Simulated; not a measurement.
Space group I4_1/amd:1 (No. 141). a = 7.080 Å, b = 7.080 Å, c = 5.279 Å, α = 90.00°, β = 90.00°, γ = 90.00°
| atom | site | symmetry | x | y | z |
| --- | --- | --- | --- | --- | --- |
| As | 8c | .2/m. | 0.0000 | 0.7500 | 0.1250 |
| Se | 4b | -4m2 | 0.0000 | 0.0000 | 0.5000 |

Equation of state of this As2Se structure (not necessarily the ground state), with shape and atoms relaxed at each volume where symmetry leaves them free. It has no gap at any of these volumes. The calculation used an electronic-structure code, DFT PBE, scalar-relativistic, plane waves, PAW.

Cutoff 420 eV; k points 8×8×8 on the computed 6-atom cell (Γ-centred); Gaussian smearing, width 0.10 eV; no spin polarisation.

```
V (Å³/atom) E − E(largest V) (meV/atom) P (GPa)
     19.405                        41.92    10.83
     20.067                         4.42     7.47
     20.728                       -20.47     4.62
     21.390                       -34.29     2.14
     22.051                       -38.56     0.00
     22.713                       -34.65    -1.83
     23.374                       -23.74    -3.40
     24.256                         0.00    -5.15
```

Task: Fit a third-order Birch–Murnaghan equation to E(V).

Result: V0 = 22.05 Å³/atom, B0 = 66 GPa, B0' = 4.0.

Wall-clock times with 6 atoms in the input, where recorded: PBE fixed-volume relaxation (4 runs), 1.8 to 2.3 min each on one thread of Intel Xeon at 2.7 GHz; PBE cell relaxation, 3.7 min on one thread of AMD EPYC 7571. This isn't a like-for-like benchmark. The hosts were shared, so the times are rough. The program was a development build.
